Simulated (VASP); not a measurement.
Crystal: LaSe.

```xyz
2
Lattice="0.0000 3.0638 3.0638 3.0638 0.0000 3.0638 3.0638 3.0638 0.0000" Properties=species:S:1:pos:R:3 pbc="T T T"
La    0.0000    0.0000    0.0000
Se    3.0638    3.0638    3.0638
```

The cell isn't the ideal one: functional pbesol, volume scaled by 1.04.

Base run:

* Program: VASP 6.6.1
* Functional: PBEsol
* Potentials or basis: VASP PAW PBE potentials, release 64 (La, Se)
* Cutoff: 520 eV
* k mesh: 7 × 7 × 7
* Occupations: fermi-dirac, width 0.02 eV
* Spin: no spin polarisation

Its results: band gap on the k mesh none (metal or under the smearing width); pressure -3.6 GPa.

Task: The run is repeated on the same cell with these changes: functional from PBEsol to r2SCAN. What comes out?

Result: Band gap on the k mesh none (metal or under the smearing width); pressure -0.8 GPa.

Caveats: the PAW data sets were made with another functional, which shifts forces and pressure a little.

Wall-clock times with 2 atoms in the input: PBEsol single point, 26 s; r2SCAN single point, 1.9 min. They ran on one MPI rank of Intel Xeon Platinum 8375C (Ice Lake). Each time covers all that its run computed. The hosts were shared, so the times are rough.
